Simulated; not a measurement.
**BeSO4, one cell by several methods**

```
Be S O
1.0
    -2.24500    2.24500    3.45000
     2.24500   -2.24500    3.45000
     2.24500    2.24500   -3.45000
Be S O
1 1 4
Direct
  0.75000 0.25000 0.50000
  0.00000 0.00000 0.00000
  0.36400 0.00200 0.10600
  0.99800 0.10400 0.36200
  0.89600 0.25800 0.89400
  0.74200 0.63600 0.63800
```

Atom numbers follow the list: Be1, S2, O3, O4, O5, O6.

The geometry is COD entry 1528540, unchecked; take it as a test cell.

Levels of theory: DFT, PBE, PAW with the program's default frozen-core files, scalar-relativistic; DFT, PBE, all-electron LAPW, scalar-relativistic.

For PAW: a Γ-centred 7×7×8 k mesh, Fermi–Dirac smearing of 0.03 eV, cutoff 420 eV, no spin polarisation; this mesh doesn't keep the crystal's whole symmetry, which leaves small spurious terms. LAPW targets a basis error of 1 meV/atom. The runs share mesh, smearing and spin set-up. Plane-wave (PAW) pressures include the program's estimate of the Pulay term.

Stress and pressure are positive in compression.

Levels count from the top of the valence band.

PAW results:

| quantity | PAW |
| --- | --- |
| pressure (GPa) | 4.52 |
| stress xx (GPa) | 6.60 |
| stress zz (GPa) | 0.37 |
| force on O3, z (eV/Å) | -1.594 |
| band gap (eV) | 6.926 |
| highest filled level at M (eV) | 0.000 |
| lowest empty level at M (eV) | 8.788 |
| highest filled level at S0 (eV) | -0.083 |
| lowest empty level at S0 (eV) | 8.477 |
| highest filled level at Γ (eV) | -0.166 |
| lowest empty level at Γ (eV) | 6.926 |

Question: What does all-electron LAPW give for the same quantities?

Answer: 
```tsv
quantity	LAPW
pressure (GPa)	4.45
stress xx (GPa)	6.53
stress zz (GPa)	0.30
force on O3, z (eV/Å)	-1.591
band gap (eV)	6.932
highest filled level at M (eV)	0.000
lowest empty level at M (eV)	8.792
highest filled level at S0 (eV)	-0.084
lowest empty level at S0 (eV)	8.481
highest filled level at Γ (eV)	-0.166
lowest empty level at Γ (eV)	6.932
```

Time and hardware: of two timed runs behind this (inputs of 6 atoms), the shorter needed 61 s of wall time and the longer 7.9 min, on 2 threads (processor not recorded). The program was a development build.
